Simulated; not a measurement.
Te2Au: computed properties

Computed with DFT PBEsol, scalar-relativistic, plane waves, PAW.

Plane waves to 420 eV, a k mesh through Γ of 12×12×8 on the computed 3-atom cell and Gaussian smearing (0.10 eV); no spin polarisation.

The structure is relaxed at this level of theory with its symmetry kept. Whether it is the stable form of this composition wasn't checked.

```
Te Au
1.0
     4.15539    0.00000    0.00000
    -2.07769    3.59867    0.00000
     0.00000    0.00000    5.08438
Te Au
2 1
Direct
  0.66667 0.33333 0.28908
  0.33333 0.66667 0.71092
  0.00000 0.00000 0.00000
```

| Quantity | Value |
| --- | --- |
| Space group | P-3m1 (No. 164) |
| Volume per atom | 25.34 Å³ |
| Formation energy from the elements' standard states (uncorrected) | -0.098 eV/atom |
| Kohn–Sham band gap | none (metal) |
| Density of states at the Fermi level | 1.20 states/eV per cell |
| Löwdin character within 0.5 eV of the Fermi level | Te 5p 76 %, Au 5d 12 %, unprojected 5 % |
| Bulk modulus | 80 GPa |
| Its pressure derivative | 5.4 |
| Bader charges (e) | Te (2 in the cell) 0.18, Au (1 in the cell) -0.36 |

Spin-orbit coupling is left out, which matters for the bands of heavy elements.

Time and hardware: 11 of the runs behind this needed 0.79 s to 2.9 min of wall time each (median 2 min), on 1 to 4 threads of AMD EPYC (Zen 3) or Arm Neoverse V1 (where recorded). Some hosts were shared with other jobs. The program was a development build.
